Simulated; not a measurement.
GaSe, 4 atoms in the cell. Symmetry: R3m, No. 160, trigonal system. Conventional cell: a = 3.774 Å, b = 3.774 Å, c = 26.114 Å, α = 90.00°, β = 90.00°, γ = 120.00°. Around Se (site symmetry 3m) lie 3 Ga at 2.47 Å. Se (site symmetry 3m) is surrounded by 3 Ga at 2.47 Å. Ga (site symmetry 3m) is surrounded by 1 Ga at 2.44 Å and 3 Se at 2.47 Å. Ga (site symmetry 3m) has 1 Ga at 2.44 Å and 3 Se at 2.47 Å as nearest neighbours. Measurements of this composition are mostly on another form, of space group No. 187.

```yaml
Program: an electronic-structure code
Task: band structure
Functional: PBEsol0
Potentials_or_basis: built-in PAW
Cutoff: "420 eV (not typed: the program's choice for these potentials)"
k_mesh: 4 × 4 × 4
Occupations: fermi-dirac, width 0.05 eV
Spin: no spin polarisation
Path: "[[\"G\", \"L\", \"B1\"], [\"B\", \"Z\", \"G\", \"X\"], [\"Q\", \"F\", \"P1\", \"Z\"], [\"L\", \"P\"]]"
Points_for_each_segment_of_the_path: 4
```

Hardware: 1 × NVIDIA H100 80GB HBM3 with 2 threads of AMD EPYC 7R13 Processor (Zen 3) (shared host).

Problem. How long does it take, and how much memory?

Solution. It took 98 s on 1 × NVIDIA H100 80GB HBM3 with 2 threads of AMD EPYC 7R13 Processor (Zen 3), on a shared host, peak memory 3 GiB. Counts: scf iterations 22, plane waves 2111, k points 13, bands 39.
